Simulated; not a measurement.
Bulk crystal (Li₃Pb) after relaxation:

```cif
data_structure
_symmetry_space_group_name_H-M 'Fm-3m'
_symmetry_Int_Tables_number 225
_cell_length_a 6.7017
_cell_length_b 6.7017
_cell_length_c 6.7017
_cell_angle_alpha 90.000
_cell_angle_beta 90.000
_cell_angle_gamma 90.000
_cell_volume 300.99
loop_
_atom_site_label
_atom_site_type_symbol
_atom_site_symmetry_multiplicity
_atom_site_Wyckoff_symbol
_atom_site_fract_x
_atom_site_fract_y
_atom_site_fract_z
_atom_site_occupancy
Li1 Li 4 b 0.50000 0.00000 0.00000 1
Li2 Li 8 c 0.25000 0.75000 0.75000 1
Pb1 Pb 4 a 0.00000 0.00000 0.00000 1
```

Miller indices refer to the conventional cell of Fm-3m (No. 225), a = 6.702 Å, b = 6.702 Å, c = 6.702 Å, α = 90.00°, β = 90.00°, γ = 90.00°.

The (100) slab of 6 planes, 8.4 Å thick with 15 Å of vacuum as cut; outer planes LiPb (top) and Li (bottom).

Computed with an electronic-structure code, DFT PBE, scalar-relativistic, plane waves, PAW. Cutoff 420 eV; k points 7×7×1 on the computed 12-atom cell (Γ-centred); Gaussian smearing, width 0.10 eV; no spin polarisation. The cell repeats along c with a dipole correction in the vacuum.

The slab's inner planes relax by over 3 % too, so it holds no bulk-like region.

With the atoms at the bulk's places:

For the slab as cut, the surface energy (mean of both faces) is 0.73 J/m². The work function is 4.03 eV (top), 2.89 eV (bottom) and the dipole of the slab along +c, per cell is -0.14 e·Å.

Question: What changes when all atoms relax?

Answer: The energy falls by 0.027 J/m² a face, and the largest move is 0.16 Å.

```
Surface energy (mean of both faces)   : 0.70 J/m²
Work function                         : 3.94 eV (top), 2.86 eV (bottom)
Dipole of the slab along +c, per cell : -0.13 e·Å
```

```csv
plane (bottom to top),atoms,"spacing to next, bulk (Å)",relaxed (Å),change (%),rumpling (Å)
1,Li2,1.675,1.655,-1.2,0.000
2,LiPb,1.675,1.626,-2.9,0.291
3,Li2,1.675,1.716,+2.5,0.000
4,LiPb,1.675,1.620,-3.3,0.048
5,Li2,1.675,1.774,+5.9,0.000
6,LiPb,,,,0.124
```

With no bulk-like middle, the error of these values can't be bounded. Other terminations of this plane can be more stable.

Spin-orbit coupling is left out, which matters for the bands of heavy elements.

Worked out: the slab's 12 atoms lie 1.963 eV above the same atoms in the bulk. Shared over two faces of 22.46 Å² this is 43.7 meV/Å², and 1 eV/Å² is 16.02 J/m², which gives 0.70 J/m². The top two spacings change in opposite senses (+5.9 and -3.3 %). The top plane, flat in the bulk, buckles with Li 0.12 Å above Pb. The faces differ by 1.08 eV because the slab carries a dipole: a dipole layer of p per area A shifts the vacuum level by e·p/(ε0·A) = 180.95 V·Å × 0.1338 e·Å / 22.46 Å² = 1.08 eV.

The two faces differ mainly in their chemical termination: the LiPb face has a work function of 3.94 eV, the Li face only 2.86 eV. Lithium gives up charge to the more electronegative lead, so an outer layer of Li lowers the electrostatic barrier to electron escape, whereas Pb at the surface raises it. This contrast is already present at the bulk positions and shrinks only slightly on relaxation, so buckling is not its origin. A purely ionic picture would make the stacking polar, with alternately charged planes; the modest net dipole suggests that mobile electrons screen most of that charge.

The strongest rumpling, 0.291 Å, lies not in the exposed LiPb plane but just beneath the Li termination. There the Li and Pb atoms have each lost an unlike partner along the surface normal, which probably unbalances the forces on the two species differently. The surface energy averages two chemically distinct faces, so it cannot show which of them costs less to create.

Wall-clock times, where recorded: PBE cell relaxation (4 atoms), 6.7 s; PBE single point (2 runs, 4 to 12 atoms), 3.9 to 14 s each; PBE relaxation (12 atoms), 53 s. They ran on 2 threads of Arm Neoverse V2. Launch command: `dft run input.yaml --threads 2 --pin off --max-ram 4096MiB --backend cpu --events-out ev --progress --plain --runs-dir out`. The times give a sense of scale, and aren't a controlled comparison. The hosts were shared, so the times are rough. The program was a development build.
